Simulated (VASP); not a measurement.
Here is a VASP 6.6.1 calculation.

Contents of INCAR:

```
SYSTEM = HfSi2
PREC = Accurate
ENCUT = 520
EDIFF = 1E-6
ISMEAR = 1
SIGMA = 0.1
LREAL = .FALSE.
LASPH = .TRUE.
NELM = 80
ALGO = Normal
ISIF = 2
LWAVE = .FALSE.
LCHARG = .FALSE.
GGA = PS
ICORELEVEL = 1
KPAR = 8
```

File KPOINTS:

```
regular mesh
0
G
  5 5 3
  0 0 0
```

File POSCAR:

```
HfSi2
1.0
    1.8360000000      7.2850000000      3.6410000000
    1.8360000000     -7.2850000000      3.6410000000
   11.0160000000      0.0000000000      0.0000000000
Hf Si
12 24
Direct
    0.7310000000      0.5190000000      0.1250000000
    0.7310000000      0.5190000000      0.4583333333
    0.2310000000      0.0190000000      0.2916666667
    0.7310000000      0.5190000000      0.7916666667
    0.2310000000      0.0190000000      0.6250000000
    0.2310000000      0.0190000000      0.9583333333
    0.7690000000      0.9810000000      0.0416666667
    0.7690000000      0.9810000000      0.3750000000
    0.2690000000      0.4810000000      0.2083333333
    0.7690000000      0.9810000000      0.7083333333
    0.2690000000      0.4810000000      0.5416666667
    0.2690000000      0.4810000000      0.8750000000
    0.0660000000      0.1840000000      0.1250000000
    0.0660000000      0.1840000000      0.4583333333
    0.5660000000      0.6840000000      0.2916666667
    0.0660000000      0.1840000000      0.7916666667
    0.5660000000      0.6840000000      0.6250000000
    0.5660000000      0.6840000000      0.9583333333
    0.4340000000      0.3160000000      0.0416666667
    0.4340000000      0.3160000000      0.3750000000
    0.9340000000      0.8160000000      0.2083333333
    0.4340000000      0.3160000000      0.7083333333
    0.9340000000      0.8160000000      0.5416666667
    0.9340000000      0.8160000000      0.8750000000
    0.3750000000      0.8750000000      0.1250000000
    0.3750000000      0.8750000000      0.4583333333
    0.8750000000      0.3750000000      0.2916666667
    0.3750000000      0.8750000000      0.7916666667
    0.8750000000      0.3750000000      0.6250000000
    0.8750000000      0.3750000000      0.9583333333
    0.1250000000      0.6250000000      0.0416666667
    0.1250000000      0.6250000000      0.3750000000
    0.6250000000      0.1250000000      0.2083333333
    0.1250000000      0.6250000000      0.7083333333
    0.6250000000      0.1250000000      0.5416666667
    0.6250000000      0.1250000000      0.8750000000
```

Potentials or basis: VASP PAW PBE potentials, release 64 (Hf_pv, Si).

The run is started by

```sh
$ cat potpaw_PBE.64/Hf_pv/POTCAR potpaw_PBE.64/Si/POTCAR > POTCAR
$ mpirun -np 8 vasp_std > vasp.out
```

(1) Estimate the pressure.

(2) Estimate the largest force.

(3) Estimate the band gap on the k mesh.

Results:

(1) -2.8 GPa.

(2) 0.625 eV/Å.

(3) none (metal or under the smearing width).

Caveat: the PAW data sets were made with another functional, which shifts forces and pressure a little.

The VASP run behind this (36 atoms in its input) took 5.8 min (wall time) on 8 MPI ranks of AMD EPYC 9R45 (Zen 5). The host was shared with other jobs, which can slow a run.
